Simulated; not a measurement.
# Ga2CoS4 (I-4): relaxation of cell and atoms with PBE

Aim: the relaxation of cell and atoms of Ga2CoS4 with PBE.

Everything below comes from runs of the program. Logs are shortened: lines on timing, memory, paths and dates and some standing lists are left out, and cuts for length are marked.

**1. Starting point**

Symmetry: I-4, No. 82, tetragonal system. The conventional cell has a = 5.292 Å, b = 5.292 Å, c = 10.514 Å, α = 90.00°, β = 90.00°, γ = 90.00°. Around Ga (site symmetry -4) lie 4 S at 2.31 Å. Ga (site symmetry -4) has 4 S at 2.32 Å as nearest neighbours. Around Co (site symmetry -4) lie 4 S at 2.27 Å. S (site symmetry 1) has 1 Co at 2.27 Å and 2 Ga at 2.31 to 2.32 Å as nearest neighbours.

The cell comes from a database or a generator and needn't be the stable form of this composition.

**2. Relaxation of cell and atoms, PBE, collinear spin, ferromagnetic start**

input.yaml reads:

```yaml
crystal:
  lattice:
    - [-2.645994, 2.645994, 5.256855]
    - [2.645994, -2.645994, 5.256855]
    - [2.645994, 2.645994, -5.256855]
  atoms:
    - { symbol: Ga, position: [0.25, 0.75, 0.5] }
    - { symbol: Ga, position: [0.5, 0.5, 0.0] }
    - { symbol: Co, position: [0.0, 0.0, 0.0], spin: 2.0 }
    - { symbol: S, position: [0.632808, 0.125131, 0.011471] }
    - { symbol: S, position: [0.378663, 0.367192, 0.492323] }
    - { symbol: S, position: [0.874869, 0.88634, 0.507677] }
    - { symbol: S, position: [0.11366, 0.621337, 0.988529] }
hamiltonian:
  xc: pbe
  pseudopotentials: { kind: paw }
magnetization:
  spin_polarized: true
kpoints:
  mp_grid: { grid: [5, 5, 5] }
scf:
  occupations: { method: fermi_dirac, width: 0.05 }
output:
  forces: true
  stress: true
  eigenvalues: true
relax:
  f_tol: 0.01
  max_steps: 40
  cell: { stress_tol: 0.05 }
```

Potentials or basis: built-in PAW.

On the command line:

```sh
$ dft run input.yaml --threads 4 --pin off --max-ram 11264MiB --backend cpu --events-out ev --progress --plain --runs-dir out
```

What it wrote:

```text
Warning: RAYON_NUM_THREADS=4 ignored (pool sized by the plan → 4); use --threads N
Engine: dft, x86_64-unknown-linux-gnu
Pseudopotentials: kind: paw
Pseudopotential: Ga, paw, valence charge 13, recommended cutoff 420 eV (normal), Ga.paw
Pseudopotential: Co, paw, valence charge 17, recommended cutoff 420 eV (normal), Co.paw
Pseudopotential: S, paw, valence charge 6, recommended cutoff 420 eV (normal), S.paw
Functional definition: PBE
  parameter kappa = 0.804
  parameter beta = 0.06672455060314922
  exchange = pbe_x(kappa = kappa, mu = beta*pi^2/3)
  correlation = pbe_c(beta = beta)
Crystal: 7 atoms, lattice volume = 147.219 Å³
Basis set: ecut = 420 eV, 2897 PW (Γ), exchange–correlation on 90×90×90 points (8 copies of the dense FFT grid, shifted against one another)
Bands: 42, of which v1, the nominal top of the filled ones, is band 34 counted from 1 (33 counted from 0)
Symmetry: 4 space group operations
Space group: I-4 (ITA 82), of the structure as read, at distance tolerance 5.3e-5 Å
Magnetic group: BNS 82.39 (UNI 699), of the structure as read, at distance tolerance 5.3e-5 Å
k-points: 21 of 125 (time reversal used)
Non-local potential: Ga, projectors of the file, l = 0: 2, l = 1: 2, l = 2: 3, l = 3: 1
Non-local potential: Co, projectors of the file, l = 0: 3, l = 1: 2, l = 2: 3, l = 3: 1
Non-local potential: S, projectors of the file, l = 0: 2, l = 1: 2, l = 2: 2
PAW form: soft (Blöchl's): semilocal exchange-correlation on the pseudo side does not see the compensation charge
PAW one-centre angular grid: Ga, 590 points (default); XC on 64 Gauss nodes
PAW one-centre angular grid: Co, 590 points (default); XC on 64 Gauss nodes
PAW one-centre angular grid: S, 110 points (default); XC on 64 Gauss nodes
Initial density: superposition of atomic densities (chi_scale 0.1, normalization cell, long waves kept (reshape's long-wave potential 0.01 eV rms))
Starting moments: Σ|m| = 2 μB on 1 of 7 sites
Initial wavefunctions: pseudopotential atomic-orbital guess
Functional: x = pbe(κ = 0.804, μ = 0.2195149727645171), c = pbe(β = 0.06672455060314922)
SCF iter   1: F=—  HF=-16303.553100 eV  |F-HF|=—  |Δ(HF+E_count)|=         —  Δρ=3.75e-2 (↑2.48e-2 ↓3.75e-2)  dr2=2.12e0  dr2_m=7.76e-1  M=3.000 μB ∫|m|=3.000 μB  β_m=0.30  ethr=3.10e-3  ⟨swp⟩=7.1  Hψ=7115  notcnv=0
Mixer restart at iter 1: flushing history
preconditioner: auto → Resta (q_TF=auto, 2.393 Å⁻¹)  ε∞=5.0  [insulator: Δε(μ)=0.177 eV  Ē_g=11.817 eV  σ=0.050 eV  W_gap=0.69  n_scr=36 (ndim 8)  ℏωp=23.5 eV  f_vac=0.000  D(μ)=0.97/eV (n_scr^D=0)  ε∞_Penn≈5.0]
spin=Collinear: Resta preconditioning applied to the charge; magnetization (m = ρ↑ − ρ↓) channel mixes plain (no charge-response kernel on spin).
[... 72 lines left out ...]
Fermi energy:    6.385500 eV
--- Per-component energies (eV) ---
  E_band       = -618.869002
  E_kinetic    = 1103.898260
  E_local      = -9588.037799  (includes V_loc(G=0)·N_el)
  E_nonlocal   = 1428.078871
  E_hartree    = 4222.114320
  E_xc         = -680.818407
  E_vxc        = -664.567501  (∫ρ·V_xc dr)
  E_paw        = -7901.531431  (= ΣΔE_a)
  E_vpaw       = -1342.469481  (= ΣTr[D̂ρ^β])
  E_aug_tail   = -0.000156  (compensation charges beyond the density's cutoff)
  E_ewald      = -4887.917663
  E_smearing   = -0.000206  (= −TS)
  E_closure    = 0.000000  (closes the sum)
  Σ components = -16304.214211   (vs F -16304.214211, Δ=0.00e0)
--- Forces (eV/Å), atoms counted from 1 ---
  atom   1  Ga     0.00000000     0.00000000     0.00000000
  atom   2  Ga     0.00000000     0.00000000     0.00000000
  atom   3  Co     0.00000000     0.00000000     0.00000000
  atom   4  S      0.00139042    -0.00053267    -0.00094291
  atom   5  S      0.00053267     0.00139042     0.00094291
  atom   6  S     -0.00053267    -0.00139042     0.00094291
  atom   7  S     -0.00139042     0.00053267    -0.00094291
  max |Σ_I F_I| component: 4.42e-17 eV/Å
--- Stress (GPa, compression-positive) ---
        0.005920       0.000000      -0.000000
       -0.000000       0.005920      -0.000000
       -0.000000      -0.000000       0.002032
  P = ⅓ Tr σ = 0.0046 GPa (0.046 kbar)
--- Band table (eV; the first three rows and the last of 42) ---
  k-point 0 ↑: bands = ["-90.1376", "-53.4634", "-53.3889", "-53.3889", "-8.8541", "-8.8541", "-8.8492", "-8.6672", "-8.6475", "-8.6475", "-8.6219", "-8.6094", "-8.5684", "-8.5401", "-7.8493", "-5.9163", "-5.9105", "-5.9105", "-1.0542", "0.4810", "1.7629", "2.0861", "2.1763", "2.1763", "2.5053", "2.5053", "2.5484", "3.0632", "3.9912", "3.9912", "4.1421", "4.7674", "5.9584", "5.9642", "5.9642", "7.9006", "9.0121", "9.3076", "11.0076", "11.0076", "11.8308", "12.0321"]
  k-point 1 ↑: bands = ["-90.1376", "-53.4634", "-53.3889", "-53.3889", "-8.8646", "-8.8566", "-8.8417", "-8.6820", "-8.6652", "-8.6506", "-8.6203", "-8.6061", "-8.5672", "-8.5400", "-7.5848", "-6.1091", "-6.0512", "-5.9190", "-0.8752", "0.2398", "1.5855", "1.7112", "2.0275", "2.3839", "2.4575", "2.7857", "3.0861", "3.3180", "3.7315", "4.0295", "4.5539", "4.8180", "5.0817", "5.5362", "5.8939", "8.7176", "9.2922", "10.2322", "10.9080", "11.1969", "11.5803", "11.7521"]
  k-point 2 ↑: bands = ["-90.1376", "-53.4634", "-53.3889", "-53.3889", "-8.8737", "-8.8675", "-8.8139", "-8.7349", "-8.6660", "-8.6546", "-8.6182", "-8.6012", "-8.5651", "-8.5401", "-6.9798", "-6.4684", "-6.2309", "-6.0638", "-0.6581", "-0.2937", "1.1308", "1.7203", "1.9105", "2.4052", "2.5461", "2.8814", "3.2971", "3.4139", "4.1669", "4.2655", "4.8728", "5.0128", "5.2102", "5.5328", "5.7268", "8.6598", "8.8727", "10.5731", "11.3974", "11.4992", "11.9404", "12.0265"]
  k-point 20 ↓: bands = ["-87.5177", "-50.8828", "-50.8343", "-50.8343", "-8.8479", "-8.8396", "-8.7864", "-8.7485", "-8.6354", "-8.6273", "-8.6137", "-8.6043", "-8.5600", "-8.5340", "-6.8398", "-6.7633", "-5.9858", "-5.7957", "-0.1697", "0.0750", "2.2232", "2.4897", "2.7009", "2.8737", "3.0781", "3.3086", "3.5455", "3.8337", "4.5670", "4.5906", "5.4291", "5.5035", "6.8265", "7.0353", "7.1670", "9.0519", "9.3051", "9.5474", "9.8494", "10.7658", "11.1677", "12.0136"]
--- Relaxed structure (3 steps of the walk, 3 accepted, 1 SCFs on fresh bases) ---
  F+E_penalty+E_count = -16304.21421105 eV   max|allowed force component| = 1.390e-3 eV/Å   (the final SCF, on the basis selected at the relaxed cell)
  cell:  # Å, volume = 147.6741 Å³
    - [-2.6491266739031603, 2.6491266739031603, 5.2606429734252025]
    - [2.6491266739031603, -2.6491266739031603, 5.2606429734252025]
    - [2.6491266739031603, 2.6491266739031603, -5.2606429734252025]
  atoms:
    - { symbol: Ga, position: [0.25, 0.75, 0.5] }
    - { symbol: Ga, position: [0.5, 0.5, 2.4056880056376105e-20] }
    - { symbol: Co, position: [-6.590195251007279e-21, 3.653612676046704e-21, -1.4634011324366835e-21] }
    - { symbol: S, position: [0.6326116253338097, 0.1249939571784234, 0.010930838171986618] }
    - { symbol: S, position: [0.3783192128381772, 0.3673883746661905, 0.4923823318446139] }
    - { symbol: S, position: [0.8750060428215768, 0.8859368809935635, 0.5076176681553862] }
    - { symbol: S, position: [0.11406311900643676, 0.6216807871618231, 0.9890691618280134] }
```

Run time: 44 s. Hardware: 4 threads of Intel Xeon Platinum 8259CL at 2.50GHz (Skylake/Cascade Lake), shared host; peak memory 0.71 GiB.

Results:

| Property | Result |
| --- | --- |
| Free energy | -16304.2142 eV |
| Relaxed volume | 21.10 Å³/atom |
| Relaxed cell | a = 6.458 Å, b = 6.458 Å, c = 6.458 Å, α = 131.57°, β = 131.57°, γ = 70.91° |
| Space group after relaxing (to 0.05 Å) | I-4 (No. 82) |
| Energy gained by relaxing | 0.0 meV/atom |
| Ionic steps | 4 |
| Pressure after relaxing | 0.0 GPa |
| Band gap on the k mesh | 0.63 eV, indirect (least direct gap 0.76 eV) |
| Net moment | 3.00 μB per cell |
| Absolute moment | 3.01 μB per cell |
| Site moments | Ga +0.01; Co +2.16; S +0.09 μB |

The path:
| step | energy change (eV) | largest force (eV/Å) | volume (Å³) |
| --- | --- | --- | --- |
| 1 | 0.0000 | 0.0063 | 147.22 |
| 2 | -0.0001 | 0.0070 | 147.60 |
| 3 | -0.0001 | 0.0018 | 147.67 |
| 4 | -0.0002 | 0.0018 | 147.67 |

Final structure:
```yaml
crystal:
  lattice:
    - [-2.64913, 2.64913, 5.26064]
    - [2.64913, -2.64913, 5.26064]
    - [2.64913, 2.64913, -5.26064]
  atoms:
    - { symbol: Ga, position: [0.25000, 0.75000, 0.50000] }
    - { symbol: Ga, position: [0.50000, 0.50000, 0.00000] }
    - { symbol: Co, position: [0.00000, 0.00000, 0.00000] }
    - { symbol: S, position: [0.63261, 0.12499, 0.01093] }
    - { symbol: S, position: [0.37832, 0.36739, 0.49238] }
    - { symbol: S, position: [0.87501, 0.88594, 0.50762] }
    - { symbol: S, position: [0.11406, 0.62168, 0.98907] }
```

Caveat: odd divisions of the mesh miss points on the zone boundary, where band edges often lie, so the gap on the mesh can be too wide; the plane-wave basis is chosen anew once the cell has moved, so the energies of steps on either side of that aren't comparable; a cell with one magnetic atom can't hold antiferromagnetic order, which such compounds often take.
